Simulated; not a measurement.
## ZnO (zincite): the effect of functional

The system is ZnO (zincite).

```
CELL_PARAMETERS angstrom
3.18298 0.00000 0.00000
-1.59149 2.75654 0.00000
0.00000 0.00000 5.09944
ATOMIC_POSITIONS crystal
Zn 0.66667 0.33333 0.00000
Zn 0.33333 0.66667 0.50000
O 0.33333 0.66667 0.87901
O 0.66667 0.33333 0.37901
```

The cell isn't the ideal one: volume scaled by 0.94.

Alike in all runs:

```yaml
Program: an electronic-structure code
Task: single point
Potentials_or_basis: all-electron LAPW, scalar-relativistic
Cutoff: 415 eV (chosen from the basis error)
Basis_error_allowed: 0.002 eV/atom
k_mesh: 9 × 9 × 5
Occupations: fermi-dirac, width 0.05 eV
Spin: no spin polarisation
```

One run gave: gap on the mesh 0.85 eV; pressure 2.2 GPa; largest force 0.07 eV/Å. Which functional did it use?
A. r2SCAN
B. LDA
C. PBEsol

B.

| functional | gap on the mesh (eV) | pressure (GPa) | largest force (eV/Å) |
| --- | --- | --- | --- |
| LDA | 0.85 | 2.2 | 0.07 |
| PBEsol | 0.80 | 8.3 | 0.08 |
| r2SCAN | 1.35 | 9.2 | 0.09 |

Wall time of the runs with 4 atoms in the input: PBEsol single point, 13 s; LDA single point, 13 s; r2SCAN single point, 16 s. They ran on 2 threads of Intel Xeon 6975P-C (Granite Rapids). The times give a sense of scale, and aren't a controlled comparison. The hosts were shared with other jobs. The program was a development build.
